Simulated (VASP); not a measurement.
# SrO2 (I4/mmm) in VASP: reference runs

Aim: a first look at SrO2 with PBE, on the cell as given and on a disturbed one.

Everything below comes from runs of VASP 6.6.1. Logs are shortened: lines on timing, memory, paths and dates and some standing lists are left out, and cuts for length are marked.

## Step 1: The crystal as given

Symmetry: I4/mmm, No. 139, tetragonal system. Conventional cell: a = 3.550 Å, b = 3.550 Å, c = 6.550 Å, α = 90.00°, β = 90.00°, γ = 90.00°. Around Sr (site symmetry 4/mmm) lie 10 O at 2.60 Å. O (site symmetry 4mm) has 1 O at 1.35 Å as nearest neighbours.

## Step 2: Single point, PBE

Input file INCAR:

```
SYSTEM = SrO2
PREC     = Accurate       ! precision mode
ENCUT    = 520            ! plane-wave cutoff, eV
EDIFF    = 1E-7           ! SCF threshold, eV
ISMEAR   = -1             ! smearing method
SIGMA    = 0.05           ! smearing width, eV
LREAL    = .FALSE.        ! projectors in reciprocal space
LASPH    = .TRUE.         ! aspherical terms in the spheres
NELM     = 100            ! most SCF steps
ALGO     = Normal         ! electronic algorithm
ISIF     = 2              ! what is computed and relaxed
LWAVE    = .FALSE.        ! write WAVECAR
LCHARG   = .FALSE.        ! write CHGCAR
GGA      = PE             ! functional
NBANDS   = 18             ! bands
```

Input file KPOINTS:

```
regular mesh
0
G
  11 11 11
  0 0 0
```

Input file POSCAR:

```
SrO2
1.0
   -1.7750000000      1.7750000000      3.2750000000
    1.7750000000     -1.7750000000      3.2750000000
    1.7750000000      1.7750000000     -3.2750000000
Sr O
1 2
Direct
    0.0000000000      0.0000000000      0.0000000000
    0.6030000000      0.6030000000      0.0000000000
    0.3970000000      0.3970000000      0.0000000000
```

Potentials or basis: VASP PAW PBE potentials, release 64 (Sr_sv, O).

The run is started by

```sh
cat potpaw_PBE.64/Sr_sv/POTCAR potpaw_PBE.64/O/POTCAR > POTCAR
mpirun -np 1 vasp_std > vasp.out
```

OUTCAR:

```text
SYSTEM = SrO2
   PREC = Accurate
   ENCUT = 520
   EDIFF = 1E-7
   ISMEAR = -1
   LREAL = .FALSE.
   LASPH = .TRUE.
   NELM = 100
   ISIF = 2
   GGA = PE

 ion  position               nearest neighbor table
   1  0.000  0.000  0.000-   2 2.60   2 2.60   2 2.60   3 2.60   2 2.60   3 2.60   3 2.60   3 2.60
                             2 2.60   3 2.60
   2  0.603  0.603  0.000-   3 1.35   1 2.60   1 2.60   1 2.60   1 2.60   1 2.60
   3  0.397  0.397  0.000-   2 1.35   1 2.60   1 2.60   1 2.60   1 2.60   1 2.60

  LATTYP: Found a body centered tetragonal cell.
 ALAT       =     3.5500000000
 C/A-ratio  =     1.8450704225

  Lattice vectors:

 A1 = (  -1.7750000000,   1.7750000000,   3.2750000000)
 A2 = (   1.7750000000,  -1.7750000000,   3.2750000000)
 A3 = (   1.7750000000,   1.7750000000,  -3.2750000000)

Analysis of symmetry for initial positions (statically):
=====================================================================
 Subroutine PRICEL returns:
 Original cell was already a primitive cell.

 Routine SETGRP: Setting up the symmetry group for a
 body centered tetragonal supercell.

 Subroutine GETGRP returns: Found 16 space group operations
 (whereof 16 operations were pure point group operations)
 out of a pool of 16 trial point group operations.

The static configuration has the point symmetry D_4h.

Analysis of symmetry for dynamics (positions and initial velocities):
=====================================================================
 Subroutine PRICEL returns:
 Original cell was already a primitive cell.

 Routine SETGRP: Setting up the symmetry group for a
 body centered tetragonal supercell.

 Subroutine GETGRP returns: Found 16 space group operations
 (whereof 16 operations were pure point group operations)
 out of a pool of 16 trial point group operations.

The dynamic configuration has the point symmetry D_4h.

 Subroutine INISYM returns: Found 16 space group operations
 (whereof 16 operations are pure point group operations),
 and found     1 'primitive' translations

----------------------------------------------------------------------------------------

                                     Primitive cell

  volume of cell :      41.2732

  direct lattice vectors                    reciprocal lattice vectors
    -1.775000000  1.775000000  3.275000000     0.000000000  0.281690141  0.152671756
     1.775000000 -1.775000000  3.275000000     0.281690141  0.000000000  0.152671756
     1.775000000  1.775000000 -3.275000000     0.281690141  0.281690141  0.000000000

  length of vectors
     4.126363411  4.126363411  4.126363411     0.320402872  0.320402872  0.398370018

  position of ions in fractional coordinates (direct lattice)
     0.000000000  0.000000000  0.000000000
     0.603000000  0.603000000  0.000000000
     0.397000000  0.397000000  0.000000000

  ion indices of the primitive-cell ions
   primitive index   ion index
                 1           1
                 2           2
                 3           3

----------------------------------------------------------------------------------------

 KPOINTS: regular mesh

Automatic generation of k-mesh.
 Grid dimensions read from file:
 generate k-points for:   11   11   11

 Generating k-lattice:

  Cartesian coordinates                     Fractional coordinates (reciprocal lattice)
     0.000000000  0.025608195  0.013879251     0.090909091  0.000000000  0.000000000
     0.025608195  0.000000000  0.013879251     0.000000000  0.090909091  0.000000000
     0.025608195  0.025608195  0.000000000     0.000000000  0.000000000  0.090909091

  Length of vectors
     0.029127534  0.029127534  0.036215456

  Shift w.r.t. Gamma in fractional coordinates (k-lattice)
     0.000000000  0.000000000  0.000000000

 Subroutine IBZKPT returns following result:
 ===========================================

 Found    126 irreducible k-points:

 Following reciprocal coordinates:
            Coordinates               Weight
  0.000000  0.000000  0.000000      1.000000
  0.090909 -0.000000  0.000000      8.000000
  0.181818  0.000000 -0.000000      8.000000
  0.272727 -0.000000  0.000000      8.000000
  0.363636 -0.000000  0.000000      8.000000
  0.454545  0.000000 -0.000000      8.000000
[... 42 lines left out ...]
 -0.090909  0.181818  0.090909      8.000000
  0.272727  0.272727  0.090909      8.000000
 [... further k-points ...]
   k-points           NKPTS =    126   k-points in BZ     NKDIM =    126   number of bands    NBANDS=     18
   number of dos      NEDOS =    301   number of ions     NIONS =      3
   total plane-waves  NPLWV =  32768
   dimension x,y,z NGX =    32 NGY =   32 NGZ =   32
   dimension x,y,z NGXF=    64 NGYF=   64 NGZF=   64
   ions per type =               1   2
   NGX,Y,Z   is equivalent  to a cutoff of  12.89, 12.89, 12.89 a.u.
   NGXF,Y,Z  is equivalent  to a cutoff of  25.78, 25.78, 25.78 a.u.
 SYSTEM =  SrO2
   PREC   = accura    normal or accurate (medium, high low for compatibility)
   ISTART =      0    job   : 0-new  1-cont  2-samecut
   ICHARG =      2    charge: 1-file 2-atom 10-const
   ISPIN  =      1    spin polarized calculation?
   LNONCOLLINEAR =      F non collinear calculations
   LSORBIT =      F    spin-orbit coupling
   LASPH  =      T    aspherical Exc in radial PAW
   ENCUT  =  520.0 eV  38.22 Ry    6.18 a.u.   7.67  7.67  7.67*2*pi/ulx,y,z
   NELM   =    100;   NELMIN=  2; NELMDL= -5     # of ELM steps
   EDIFF  = 0.1E-06   stopping-criterion for ELM
   LREAL  =      F    real-space projection
   EDIFFG = 0.1E-05   stopping-criterion for IOM
   NSW    =      0    number of steps for IOM
   IBRION =     -1    ionic relax: 0-MD 1-quasi-New 2-CG
   NFREE  =      0    steps in history (QN), initial steepest desc. (CG)
   ISIF   =      2    stress and relaxation
   ISYM   =      2    0-nonsym 1-usesym 2-fastsym
   POTIM  = 0.5000    time-step for ionic-motion
   TEBEG  =    0.0;   TEEND  =   0.0 temperature during run
   PSTRESS=    0.0 pullay stress
   NELECT =      22.0000    total number of electrons
   NUPDOWN=      -1.0000    fix difference up-down
   EMIN   =  10.00;   EMAX   =-10.00  energy-range for DOS
   EFERMI =   0.00;   METHOD = LEGACY
   ISMEAR =    -1;   SIGMA  =   0.05  broadening in eV -4-tet -1-fermi 0-gaus
   EFERMI_NEDOS =   21; number of points for ismear=-14 and -15
   IALGO  =     38    algorithm
   IMIX   =      4    mixing-type and parameters
     AMIX     =   0.40;   BMIX     =  1.00
     AMIX_MAG =   1.60;   BMIX_MAG =  1.00
  volume/ion in A,a.u.               =      13.76        92.84
  Fermi-wavevector in a.u.,A,eV,Ry     =   1.327373  2.508372 23.972373  1.761920
  Thomas-Fermi vector in A             =   2.456690
   LORBIT       =      0    0 simple, 1 ext, 2 COOP (PROOUT), +10 PAW based schemes
   GGA     = PE    functional components
   LHFCALC =     F    Hartree Fock is set to
   AEXX    =    0.0000 exact exchange contribution
   IVDW    =     0    specifies the selected vdW correction
   LEPSILON=     F    determine dielectric tensor
   LRPA    =     F    only Hartree local field effects (RPA)
 non-spin polarized calculation
  energy-cutoff  :      520.00
  volume of cell :       41.27
 maximum number of plane-waves:      1128
   NGX = 15   NGY = 15   NGZ = 15

 number of electron      22.0000007 magnetization

 Free energy of the ion-electron system (eV)
  ---------------------------------------------------
  ext. energy  EPLUGINS =         0.00000000
  ---------------------------------------------------
  free energy    TOTEN  =       -16.83294651 eV

  energy without entropy =      -16.83294651  energy(sigma->0) =      -16.83294651

 E-fermi :   4.5180     XC(G=0): -10.2729

 val. band max:        3.4547890218   @ k =  -0.4545   0.4545   0.4545
 cond. band min:       5.7029400288   @ k =  -0.4545  -0.4545   0.4545
 fundamental gap:      2.2481510070
 Fermi energy:         4.5179914327

 k-point     1 :       0.0000    0.0000    0.0000
  band No.  band energies     occupation
      1     -30.7333      2.00000
      2     -19.9701      2.00000
      3     -12.5583      2.00000
      4     -12.5583      2.00000
      5     -12.5263      2.00000
      6     -10.7014      2.00000
[... 10 lines left out ...]
     17      11.6184      0.00000
     18      11.6184      0.00000

 k-point     2 :       0.0909   -0.0000    0.0000
  band No.  band energies     occupation
      1     -30.7251      2.00000
      2     -19.9898      2.00000
      3     -12.5591      2.00000
      4     -12.5494      2.00000
      5     -12.5397      2.00000
      6     -10.7296      2.00000
[... 10 lines left out ...]
     17      11.3487      0.00000
     18      11.5586      0.00000

 k-point     3 :       0.1818    0.0000   -0.0000
  band No.  band energies     occupation
      1     -30.7031      2.00000
      2     -20.0426      2.00000
      3     -12.5752      2.00000
      4     -12.5606      2.00000
      5     -12.5255      2.00000
      6     -10.8034      2.00000
[... 10 lines left out ...]
     17      11.3946      0.00000
     18      11.8201      0.00000

 k-point     4 :       0.2727   -0.0000    0.0000
  band No.  band energies     occupation
      1     -30.6741      2.00000
      2     -20.1116      2.00000
      3     -12.6210      2.00000
      4     -12.5610      2.00000
      5     -12.4934      2.00000
      6     -10.8969      2.00000
[... 711 lines left out ...]
      4     -12.6155      2.00000
      5     -12.4766      2.00000
      6     -10.8909      2.00000
[... 10 lines left out ...]
     17      12.5171      0.00000
     18      12.6723      0.00000

 k-point    39 :       0.2727    0.0909    0.0909
  band No.  band energies     occupation
      1     -30.6291      2.00000
      2     -20.1388      2.00000
      3     -12.8153      2.00000
      4     -12.6440      2.00000
      5     -12.5616      2.00000
      6     -10.9582      2.00000
[... 10 lines left out ...]
     17      13.0226      0.00000
     18      13.3648      0.00000

 k-point    40 :       0.3636    0.0909    0.0909
  band No.  band energies     occupation
      1     -30.6146      2.00000
      2     -20.1577      2.00000
      3     -12.7740      2.00000
      4     -12.6625      2.00000
      5     -12.6586      2.00000
      6     -10.9969      2.00000
[... 10 lines left out ...]
     17      13.4466      0.00000
     18      13.8767      0.00000

 [... further k-points ...]

------------------------ aborting loop because EDIFF is reached ----------------------------------------

  FORCE on cell =-STRESS in cart. coord.  units (eV):
  Direction    XX          YY          ZZ          XY          YZ          ZX
  --------------------------------------------------------------------------------------
  -------------------------------------------------------------------------------------
  Total        0.7729924      0.7729924      7.4629357      0.0000000      0.0000000      0.0000000
  in kB       30.0066708     30.0066708    289.7025205      0.0000000      0.0000000      0.0000000
  external PRESSURE =     116.5719540 kB  Pullay stress =       0.0000000 kB

 VOLUME and BASIS-vectors are now :
 -----------------------------------------------------------------------------
  energy-cutoff  :      520.00
  volume of cell :       41.27
      direct lattice vectors                 reciprocal lattice vectors
    -1.775000000  1.775000000  3.275000000     0.000000000  0.281690141  0.152671756
     1.775000000 -1.775000000  3.275000000     0.281690141  0.000000000  0.152671756
     1.775000000  1.775000000 -3.275000000     0.281690141  0.281690141  0.000000000

 POSITION                                       TOTAL-FORCE (eV/Angst)
 -----------------------------------------------------------------------------------
      0.00000      0.00000      0.00000         0.000000      0.000000      0.000000
      0.00000      0.00000      3.94965        -0.000000     -0.000000      5.390617
      0.00000      0.00000      2.60035         0.000000      0.000000     -5.390617
 -----------------------------------------------------------------------------------
    total drift:                                0.000000      0.000000     -0.000000

  FREE ENERGIE OF THE ION-ELECTRON SYSTEM (eV)
  ---------------------------------------------------
  free  energy   TOTEN  =       -16.8329465093 eV

  energy  without entropy=      -16.8329465093  energy(sigma->0) =      -16.83294651
```

Run time: 52 s. Hardware: 1 thread of Intel Xeon 6975P-C (Granite Rapids), shared host; peak memory 0.22 GiB.

Results:

* Free energy: -16.8329 eV
* Pressure: 11.7 GPa
* Largest force: 5.391 eV/Å
* Band gap on the k mesh: 2.25 eV, indirect (least direct gap 2.27 eV)

Forces in eV/Å, atoms in the order of the input:
```
Sr   0.000  0.000  0.000
O    0.000  0.000  5.391
O    0.000  0.000 -5.391
```

Stress tensor (GPa, compression positive):
```
 3.00  0.00  0.00
 0.00  3.00  0.00
 0.00  0.00 28.97
```

Caveat: an odd mesh through Γ misses points on the zone boundary, where band edges often lie; forces of over 1 eV/Å show positions far from the minimum, so gaps and moduli don't describe the material at rest.

## Step 3: Single point, PBE (atoms moved at random, drawn with an rms of 0.05 Å)

Input file INCAR:

```
SYSTEM = SrO2
PREC = Accurate ; ENCUT = 520
EDIFF = 1E-7 ; ISMEAR = -1
SIGMA = 0.05 ; LREAL = .FALSE.
LASPH = .TRUE. ; NELM = 80
ALGO = Normal ; ISIF = 2
LWAVE = .FALSE. ; LCHARG = .FALSE.
GGA = PE ; NBANDS = 18
```

Input file KPOINTS:

```
Automatic mesh
0
G
  11 11 11
  0 0 0
```

Input file POSCAR:

```
SrO2
1.0
   -1.7750000000      1.7750000000      3.2750000000
    1.7750000000     -1.7750000000      3.2750000000
    1.7750000000      1.7750000000     -3.2750000000
Sr O
1 2
Direct
    0.0060930000     -0.0001240000     -0.0080020000
    0.6138560000      0.6000500000      0.0097340000
    0.4072040000      0.3827560000     -0.0073590000
```

Potentials or basis: VASP PAW PBE potentials, release 64 (Sr_sv, O).

The run is started by

```sh
cat potpaw_PBE.64/Sr_sv/POTCAR potpaw_PBE.64/O/POTCAR > POTCAR
mpirun -np 1 vasp_std > vasp.out
```

Wall time 5.1 min (1 thread of Intel Xeon 6975P-C (Granite Rapids), shared host); peak memory 0.52 GiB.

It converged, with:

* Free energy: -16.7362 eV
* Pressure: 13.0 GPa
* Largest force: 6.262 eV/Å
* Band gap on the k mesh: 2.20 eV, indirect (least direct gap 2.22 eV)

Forces in eV/Å, atoms in the order of the input:
```
Sr  -0.013  0.154 -0.064
O    0.237 -0.033  6.258
O   -0.224 -0.121 -6.194
```

Stress tensor (GPa, compression positive):
```
 3.24  0.02  1.09
 0.02  3.19  0.22
 1.09  0.22 32.56
```

Levels at points of the mesh, in eV from the valence-band top:
| k point | band 8 | band 9 | band 10 | band 11 | band 12 | band 13 | band 14 | band 15 |
| --- | --- | --- | --- | --- | --- | --- | --- | --- |
| (0.00, 0.00, 0.00) | -5.16 | -5.16 | -1.23 | -1.23 | 3.25 | 4.19 | 6.72 | 7.12 |

Caveat: an odd mesh through Γ misses points on the zone boundary, where band edges often lie.
